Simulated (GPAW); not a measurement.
# NaCl (Pm-3m) in GPAW: notebook

The runs below take NaCl through relaxation of cell and atoms, single point, with revPBE+D4, BLYP+D3(BJ), BLYP+D4, PBE.

All numbers are computed with GPAW 26.7.0; they aren't measurements. Logs are shortened: lines on timing, memory, paths and dates and some standing lists are left out, and cuts for length are marked. The log counts tension as positive stress, the text compression.

## (1) Starting point

The structure is cubic, space group Pm-3m (No. 221). The conventional cell has a = 3.502 Å, b = 3.502 Å, c = 3.502 Å, α = 90.00°, β = 90.00°, γ = 90.00°. Around Cl (site symmetry m-3m) lie 8 Na at 3.03 Å. Around Na (site symmetry m-3m) lie 8 Cl at 3.03 Å.

Measurements of this composition are mostly on another form, of space group No. 225.

## (2) Relaxation of cell and atoms, revPBE+D4

run.py reads:

```python
from ase.calculators.mixing import SumCalculator
from ase.filters import FrechetCellFilter
from ase.io import read, write
from ase.optimize import BFGS
from dftd4.ase import DFTD4
from gpaw import GPAW, PW

atoms = read('POSCAR')

calc = GPAW(mode=PW(800),
            xc='revPBE',
            kpts={'size': (8, 8, 8), 'gamma': True},
            occupations={'name': 'fermi-dirac', 'width': 0.05},
            nbands=15,
            convergence={'density': 1e-05, 'forces': 0.0001},
            maxiter=150,
            txt='gpaw.txt')
atoms.calc = SumCalculator([calc, DFTD4(method='revpbe')])
opt = BFGS(FrechetCellFilter(atoms), trajectory='relax.traj', logfile='-')
done = opt.run(fmax=0.01, steps=40)
calc.write('gs.gpw')
write('result.traj', atoms)
print('Converged:', done)
print('Cell:', atoms.cell.cellpar().round(4))
print('Volume:', round(atoms.get_volume(), 4))
print(atoms.get_scaled_positions().round(5))
```

POSCAR reads:

```
NaCl
1.0
    3.5021900000      0.0000000000      0.0000000000
    0.0000000000      3.5021900000      0.0000000000
    0.0000000000      0.0000000000      3.5021900000
Cl Na
1 1
Direct
    0.5000000000      0.5000000000      0.5000000000
    0.0000000000      0.0000000000      0.0000000000
```

Potentials or basis: the program's PAW data sets (release 1.2.1) made for this functional, pw.

On the command line:

```sh
$ OMP_NUM_THREADS=1 python run.py
```

gpaw.txt:

```text
__  _  _
 | _ |_)|_||  |
 |__||  | ||/\| - 26.7.0

Input parameters:
  mode=PW(ecut=800.0),
  convergence={'density': 1e-05, 'forces': 0.0001},
  kpts=MonkhorstPack(size=(8, 8, 8), gamma=True),
  maxiter=150,
  nbands=15,
  occupations=Occupations(name='fermi-dirac', width=0.05),
  xc=XC(name='revPBE')

Diagonalizing LCAO Hamiltonian
Converting LCAO to pw mode
   .--------.
  /|        |
 * |        |
 | |   Cl   |
 | .--------.
 |/        /
 Na-------*

Atoms  # Å, Bohr magnetons
|   | symbol |        x |        y |        z |    initial magnetic moments |
|---|--------|----------|----------|----------|-----------------------------|
| 0 |     Cl | 1.751095 | 1.751095 | 1.751095 | ( 0.0000,  0.0000,  0.0000) |
| 1 |     Na | 0.000000 | 0.000000 | 0.000000 | ( 0.0000,  0.0000,  0.0000) |

Unit cell  # Å
| periodic |        x |        y |        z |  lengths |    angles |
|----------|----------|----------|----------|----------|-----------|
|      yes | 3.502190 | 0.000000 | 0.000000 | 3.502190 | 90.000000 |
|      yes | 0.000000 | 3.502190 | 0.000000 | 3.502190 | 90.000000 |
|      yes | 0.000000 | 0.000000 | 3.502190 | 3.502190 | 90.000000 |

Number of symmetries: 48
Symmetry operations  # r_c * U_cc + t_c -> r_c
|    | kind |            matrix            |
|----|------|------------------------------|
|  0 |  E   |  1, 0, 0,  0, 1, 0,  0, 0, 1 |
|  1 |  σ   |  1, 0, 0,  0, 1, 0,  0, 0,-1 |
|  2 |  σ   |  1, 0, 0,  0, 0, 1,  0, 1, 0 |
|  3 |  C4  |  1, 0, 0,  0, 0, 1,  0,-1, 0 |
|  4 |  C4  |  1, 0, 0,  0, 0,-1,  0, 1, 0 |
|  5 |  σ   |  1, 0, 0,  0, 0,-1,  0,-1, 0 |
|  6 |  σ   |  1, 0, 0,  0,-1, 0,  0, 0, 1 |
|  7 |  C2  |  1, 0, 0,  0,-1, 0,  0, 0,-1 |
|  8 |  σ   |  0, 1, 0,  1, 0, 0,  0, 0, 1 |
|  9 |  C2  |  0, 1, 0,  1, 0, 0,  0, 0,-1 |
| 10 |  C3  |  0, 1, 0,  0, 0, 1,  1, 0, 0 |
| 11 |  S6  |  0, 1, 0,  0, 0, 1, -1, 0, 0 |
| 12 |  S6  |  0, 1, 0,  0, 0,-1,  1, 0, 0 |
| 13 |  C3  |  0, 1, 0,  0, 0,-1, -1, 0, 0 |
| 14 |  C4  |  0, 1, 0, -1, 0, 0,  0, 0, 1 |
| 15 |  S4  |  0, 1, 0, -1, 0, 0,  0, 0,-1 |
| 16 |  C3  |  0, 0, 1,  1, 0, 0,  0, 1, 0 |
| 17 |  S6  |  0, 0, 1,  1, 0, 0,  0,-1, 0 |
| 18 |  σ   |  0, 0, 1,  0, 1, 0,  1, 0, 0 |
| 19 |  C4  |  0, 0, 1,  0, 1, 0, -1, 0, 0 |
| 20 |  C2  |  0, 0, 1,  0,-1, 0,  1, 0, 0 |
| 21 |  S4  |  0, 0, 1,  0,-1, 0, -1, 0, 0 |
| 22 |  S6  |  0, 0, 1, -1, 0, 0,  0, 1, 0 |
| 23 |  C3  |  0, 0, 1, -1, 0, 0,  0,-1, 0 |
| 24 |  S6  |  0, 0,-1,  1, 0, 0,  0, 1, 0 |
| 25 |  C3  |  0, 0,-1,  1, 0, 0,  0,-1, 0 |
| 26 |  C4  |  0, 0,-1,  0, 1, 0,  1, 0, 0 |
| 27 |  σ   |  0, 0,-1,  0, 1, 0, -1, 0, 0 |
| 28 |  S4  |  0, 0,-1,  0,-1, 0,  1, 0, 0 |
| 29 |  C2  |  0, 0,-1,  0,-1, 0, -1, 0, 0 |
| 30 |  C3  |  0, 0,-1, -1, 0, 0,  0, 1, 0 |
| 31 |  S6  |  0, 0,-1, -1, 0, 0,  0,-1, 0 |
| 32 |  C4  |  0,-1, 0,  1, 0, 0,  0, 0, 1 |
| 33 |  S4  |  0,-1, 0,  1, 0, 0,  0, 0,-1 |
[... 182 lines left out ...]
|          0 |       -21.372 |     2.000 |
|          1 |       -21.372 |     2.000 |
|          2 |       -21.372 |     2.000 |
|          3 |       -12.622 |     2.000 |
|          4 |         0.264 |     2.000 |
|          5 |         0.264 |     2.000 |
|          6 |         0.264 |     2.000 |
|          7 |         4.994 |     0.000 |
|          8 |         9.433 |     0.000 |
|          9 |         9.433 |     0.000 |
|         10 |        16.346 |     0.000 |
|         11 |        16.346 |     0.000 |
|         12 |        16.769 |     0.000 |
|         13 |        16.769 |     0.000 |
|         14 |        16.769 |     0.000 |

Gap: 4.249 eV
Transition (v -> c):
  (s=0, k=30, n=6, [0.50, 0.50, 0.00]) -> (s=0, k=0, n=7, [0.00, 0.00, 0.00])
Direct/indirect transitions are different
Direct gap: 4.731 eV
Transition at: (s=0, k=0, n=6, [0.00, 0.00, 0.00])

Stress tensor  # eV/Ang^3
|         x |         y |         z |
|-----------|-----------|-----------|
| -0.010593 |  0.000000 |  0.000000 |
|  0.000000 | -0.010593 |  0.000000 |
|  0.000000 |  0.000000 | -0.010593 |

Forces  # eV/Ang
|       x |       y |       z |
|---------|---------|---------|
| 0.00000 | 0.00000 | 0.00000 |  # Cl   0
| 0.00000 | 0.00000 | 0.00000 |  # Na   1

Interpolating wave functions to new cell

             Cl

       Na

Atoms  # Å, Bohr magnetons
|   | symbol |         x |         y |         z |    initial magnetic moments |
|---|--------|-----------|-----------|-----------|-----------------------------|
| 0 |     Cl |  1.751371 |  1.751371 |  1.751371 | ( 0.0000,  0.0000,  0.0000) |
| 1 |     Na | -0.000000 | -0.000000 | -0.000000 | ( 0.0000,  0.0000,  0.0000) |

Unit cell  # Å
| periodic |         x |        y |         z |  lengths |    angles |
|----------|-----------|----------|-----------|----------|-----------|
|      yes |  3.502743 | 0.000000 | -0.000000 | 3.502743 | 90.000000 |
|      yes |  0.000000 | 3.502743 |  0.000000 | 3.502743 | 90.000000 |
|      yes | -0.000000 | 0.000000 |  3.502743 | 3.502743 | 90.000000 |

Number of symmetries: 48
Symmetry operations  # r_c * U_cc + t_c -> r_c
|    | kind |            matrix            |
|----|------|------------------------------|
|  0 |  E   |  1, 0, 0,  0, 1, 0,  0, 0, 1 |
|  1 |  σ   |  1, 0, 0,  0, 1, 0,  0, 0,-1 |
|  2 |  σ   |  1, 0, 0,  0, 0, 1,  0, 1, 0 |
|  3 |  C4  |  1, 0, 0,  0, 0, 1,  0,-1, 0 |
|  4 |  C4  |  1, 0, 0,  0, 0,-1,  0, 1, 0 |
|  5 |  σ   |  1, 0, 0,  0, 0,-1,  0,-1, 0 |
|  6 |  σ   |  1, 0, 0,  0,-1, 0,  0, 0, 1 |
|  7 |  C2  |  1, 0, 0,  0,-1, 0,  0, 0,-1 |
|  8 |  σ   |  0, 1, 0,  1, 0, 0,  0, 0, 1 |
|  9 |  C2  |  0, 1, 0,  1, 0, 0,  0, 0,-1 |
| 10 |  C3  |  0, 1, 0,  0, 0, 1,  1, 0, 0 |
| 11 |  S6  |  0, 1, 0,  0, 0, 1, -1, 0, 0 |
| 12 |  S6  |  0, 1, 0,  0, 0,-1,  1, 0, 0 |
| 13 |  C3  |  0, 1, 0,  0, 0,-1, -1, 0, 0 |
| 14 |  C4  |  0, 1, 0, -1, 0, 0,  0, 0, 1 |
| 15 |  S4  |  0, 1, 0, -1, 0, 0,  0, 0,-1 |
| 16 |  C3  |  0, 0, 1,  1, 0, 0,  0, 1, 0 |
| 17 |  S6  |  0, 0, 1,  1, 0, 0,  0,-1, 0 |
| 18 |  σ   |  0, 0, 1,  0, 1, 0,  1, 0, 0 |
| 19 |  C4  |  0, 0, 1,  0, 1, 0, -1, 0, 0 |
| 20 |  C2  |  0, 0, 1,  0,-1, 0,  1, 0, 0 |
| 21 |  S4  |  0, 0, 1,  0,-1, 0, -1, 0, 0 |
| 22 |  S6  |  0, 0, 1, -1, 0, 0,  0, 1, 0 |
| 23 |  C3  |  0, 0, 1, -1, 0, 0,  0,-1, 0 |
| 24 |  S6  |  0, 0,-1,  1, 0, 0,  0, 1, 0 |
| 25 |  C3  |  0, 0,-1,  1, 0, 0,  0,-1, 0 |
| 26 |  C4  |  0, 0,-1,  0, 1, 0,  1, 0, 0 |
| 27 |  σ   |  0, 0,-1,  0, 1, 0, -1, 0, 0 |
| 28 |  S4  |  0, 0,-1,  0,-1, 0,  1, 0, 0 |
| 29 |  C2  |  0, 0,-1,  0,-1, 0, -1, 0, 0 |
| 30 |  C3  |  0, 0,-1, -1, 0, 0,  0, 1, 0 |
| 31 |  S6  |  0, 0,-1, -1, 0, 0,  0,-1, 0 |
| 32 |  C4  |  0,-1, 0,  1, 0, 0,  0, 0, 1 |
| 33 |  S4  |  0,-1, 0,  1, 0, 0,  0, 0,-1 |
[... 129 lines left out ...]
occupation numbers:
  Fermi-Dirac:
    width: 0.0500  # eV

poisson solver:
  ecut: 6400.0  # eV

xc functional:
  name: revPBE with 2 nearest neighbor stencil

convergence criteria:
- Maximum integral of absolute [dens]ity change: 1e-05 electrons / valence electron
- Maximum change in the atomic [forces] across last 2 cycles: 0.0001 eV/Ang OR
Maximum error relative to the maximum force is below inf
- Maximum [total energy] change in last 3 cyles: 0.0005 eV / valence electron
- Maximum integral of absolute [eigenst]ate change: 4e-08 eV^2 / valence electron
maximum number of iterations: 150

SCF iterations
|iter     | |      energy | eigst |  dens |force |
|---------|-|-------------|-------|-------|------|
|iter:   1| |   -6.115081 | -5.20 |       |      |
|iter:   2| |   -6.115079 | -7.60c| -3.47 |      |
|iter:   3| |   -6.115070c| -6.28 | -3.51 |      |
|iter:   4| |   -6.115070c| -7.89c| -4.49 |      |
|iter:   5| |   -6.115070c| -7.94c| -4.80 |      |
|iter:   6| |   -6.115070c| -8.50c| -5.80c|      |
|iter:   7| |   -6.115070c| -9.17c| -6.30c|-23.97c|

Converged in 7 steps
Energy contributions relative to reference atoms: (reference = -16978.545948)

Energy contributions:
  Kinetic:           8.121305
  Coulomb:          -7.799684
  Zero:              0.044916
  External:          0.000000
  Xc:               -6.481606
  Entropy:          -0.000000
  Spinorbit:         0.000000
  ----------------------------
  Free energy:      -6.115070
  Extrapolated:     -6.115070

dipole moment: (-3.252092, -3.252092, -3.252092)  # |e|*Ang

Fermi level: 2.862
Eigenvalues  # (at kpt = [0.000, 0.000, 0.000])
| band index |      eig [eV] | occ [0-2] |
|------------|---------------|-----------|
|          0 |       -21.376 |     2.000 |
|          1 |       -21.376 |     2.000 |
|          2 |       -21.376 |     2.000 |
|          3 |       -12.624 |     2.000 |
|          4 |         0.261 |     2.000 |
|          5 |         0.261 |     2.000 |
|          6 |         0.261 |     2.000 |
|          7 |         4.989 |     0.000 |
|          8 |         9.430 |     0.000 |
|          9 |         9.430 |     0.000 |
|         10 |        16.342 |     0.000 |
|         11 |        16.342 |     0.000 |
|         12 |        16.342 |     0.000 |
|         13 |        16.762 |     0.000 |
|         14 |        16.762 |     0.000 |

Gap: 4.248 eV
Transition (v -> c):
  (s=0, k=30, n=6, [0.50, 0.50, 0.00]) -> (s=0, k=0, n=7, [0.00, 0.00, 0.00])
Direct/indirect transitions are different
Direct gap: 4.729 eV
Transition at: (s=0, k=0, n=6, [0.00, 0.00, 0.00])

Stress tensor  # eV/Ang^3
|         x |         y |         z |
|-----------|-----------|-----------|
| -0.010509 |  0.000000 |  0.000000 |
|  0.000000 | -0.010509 |  0.000000 |
|  0.000000 |  0.000000 | -0.010509 |

Forces  # eV/Ang
|        x |       y |       z |
|----------|---------|---------|
| -0.00000 | 0.00000 | 0.00000 |  # Cl   0
| -0.00000 | 0.00000 | 0.00000 |  # Na   1

Interpolating wave functions to new cell

             Cl

       Na

Atoms  # Å, Bohr magnetons
|   | symbol |         x |         y |         z |    initial magnetic moments |
|---|--------|-----------|-----------|-----------|-----------------------------|
| 0 |     Cl |  1.754943 |  1.754943 |  1.754943 | ( 0.0000,  0.0000,  0.0000) |
| 1 |     Na | -0.000000 | -0.000000 | -0.000000 | ( 0.0000,  0.0000,  0.0000) |

Unit cell  # Å
| periodic |         x |         y |         z |  lengths |    angles |
|----------|-----------|-----------|-----------|----------|-----------|
|      yes |  3.509886 | -0.000000 | -0.000000 | 3.509886 | 90.000000 |
|      yes | -0.000000 |  3.509886 | -0.000000 | 3.509886 | 90.000000 |
|      yes | -0.000000 | -0.000000 |  3.509886 | 3.509886 | 90.000000 |

Number of symmetries: 48
Symmetry operations  # r_c * U_cc + t_c -> r_c
|    | kind |            matrix            |
|----|------|------------------------------|
|  0 |  E   |  1, 0, 0,  0, 1, 0,  0, 0, 1 |
|  1 |  σ   |  1, 0, 0,  0, 1, 0,  0, 0,-1 |
|  2 |  σ   |  1, 0, 0,  0, 0, 1,  0, 1, 0 |
|  3 |  C4  |  1, 0, 0,  0, 0, 1,  0,-1, 0 |
|  4 |  C4  |  1, 0, 0,  0, 0,-1,  0, 1, 0 |
|  5 |  σ   |  1, 0, 0,  0, 0,-1,  0,-1, 0 |
|  6 |  σ   |  1, 0, 0,  0,-1, 0,  0, 0, 1 |
|  7 |  C2  |  1, 0, 0,  0,-1, 0,  0, 0,-1 |
|  8 |  σ   |  0, 1, 0,  1, 0, 0,  0, 0, 1 |
|  9 |  C2  |  0, 1, 0,  1, 0, 0,  0, 0,-1 |
| 10 |  C3  |  0, 1, 0,  0, 0, 1,  1, 0, 0 |
| 11 |  S6  |  0, 1, 0,  0, 0, 1, -1, 0, 0 |
| 12 |  S6  |  0, 1, 0,  0, 0,-1,  1, 0, 0 |
| 13 |  C3  |  0, 1, 0,  0, 0,-1, -1, 0, 0 |
| 14 |  C4  |  0, 1, 0, -1, 0, 0,  0, 0, 1 |
| 15 |  S4  |  0, 1, 0, -1, 0, 0,  0, 0,-1 |
| 16 |  C3  |  0, 0, 1,  1, 0, 0,  0, 1, 0 |
| 17 |  S6  |  0, 0, 1,  1, 0, 0,  0,-1, 0 |
| 18 |  σ   |  0, 0, 1,  0, 1, 0,  1, 0, 0 |
| 19 |  C4  |  0, 0, 1,  0, 1, 0, -1, 0, 0 |
| 20 |  C2  |  0, 0, 1,  0,-1, 0,  1, 0, 0 |
| 21 |  S4  |  0, 0, 1,  0,-1, 0, -1, 0, 0 |
| 22 |  S6  |  0, 0, 1, -1, 0, 0,  0, 1, 0 |
| 23 |  C3  |  0, 0, 1, -1, 0, 0,  0,-1, 0 |
| 24 |  S6  |  0, 0,-1,  1, 0, 0,  0, 1, 0 |
| 25 |  C3  |  0, 0,-1,  1, 0, 0,  0,-1, 0 |
| 26 |  C4  |  0, 0,-1,  0, 1, 0,  1, 0, 0 |
| 27 |  σ   |  0, 0,-1,  0, 1, 0, -1, 0, 0 |
| 28 |  S4  |  0, 0,-1,  0,-1, 0,  1, 0, 0 |
| 29 |  C2  |  0, 0,-1,  0,-1, 0, -1, 0, 0 |
| 30 |  C3  |  0, 0,-1, -1, 0, 0,  0, 1, 0 |
| 31 |  S6  |  0, 0,-1, -1, 0, 0,  0,-1, 0 |
| 32 |  C4  |  0,-1, 0,  1, 0, 0,  0, 0, 1 |
| 33 |  S4  |  0,-1, 0,  1, 0, 0,  0, 0,-1 |
[... 180 lines left out ...]
|          0 |       -21.427 |     2.000 |
|          1 |       -21.427 |     2.000 |
|          2 |       -21.427 |     2.000 |
|          3 |       -12.646 |     2.000 |
|          4 |         0.223 |     2.000 |
|          5 |         0.223 |     2.000 |
|          6 |         0.223 |     2.000 |
|          7 |         4.927 |     0.000 |
|          8 |         9.394 |     0.000 |
|          9 |         9.394 |     0.000 |
|         10 |        16.280 |     0.000 |
|         11 |        16.280 |     0.000 |
|         12 |        16.280 |     0.000 |
|         13 |        16.660 |     0.000 |
|         14 |        16.660 |     0.000 |

Gap: 4.228 eV
Transition (v -> c):
  (s=0, k=30, n=6, [0.50, 0.50, 0.00]) -> (s=0, k=0, n=7, [0.00, 0.00, 0.00])
Direct/indirect transitions are different
Direct gap: 4.704 eV
Transition at: (s=0, k=0, n=6, [0.00, 0.00, 0.00])

Stress tensor  # eV/Ang^3
|         x |         y |         z |
|-----------|-----------|-----------|
| -0.009435 |  0.000000 |  0.000000 |
|  0.000000 | -0.009435 | -0.000000 |
|  0.000000 | -0.000000 | -0.009435 |

Forces  # eV/Ang
|       x |        y |        z |
|---------|----------|----------|
| 0.00000 |  0.00000 | -0.00000 |  # Cl   0
| 0.00000 | -0.00000 | -0.00000 |  # Na   1

# Writing to gs.gpw (mode='')
```

Run time: 48 s. Hardware: 1 thread of Arm Neoverse V1, shared host; peak memory 0.23 GiB.

What came out:

* Free energy: -6.4807 eV
* Relaxed volume: 21.62 Å³/atom
* Relaxed cell: a = 3.510 Å, b = 3.510 Å, c = 3.510 Å, α = 90.00°, β = 90.00°, γ = 90.00°
* Space group after relaxing (to 0.05 Å): Pm-3m (No. 221)
* Energy gained by relaxing: 0.1 meV/atom
* Ionic steps: 3
* Pressure after relaxing: 0.0 GPa
* Band gap on the k mesh: 4.23 eV, indirect (least direct gap 4.70 eV)
* Dispersion energy per atom: -0.181 eV

Step by step:
```
step  energy change (eV)  largest force (eV/Å)  pressure (GPa)  volume (Å³)
   1              0.0000                0.0000            0.16        42.96
   2              0.0000                0.0000            0.15        42.98
   3             -0.0002                0.0000            0.00        43.24
```

Final structure:
```xyz
2
Lattice="3.5099 0.0000 0.0000 0.0000 3.5099 0.0000 0.0000 0.0000 3.5099" Properties=species:S:1:pos:R:3 pbc="T T T"
Cl    1.7549    1.7549    1.7549
Na    0.0000    0.0000    0.0000
```

Caveat: the real-space grid changes only in steps as the cell moves. A k mesh can miss the band edges.

(Continued in part 2 of 3.)
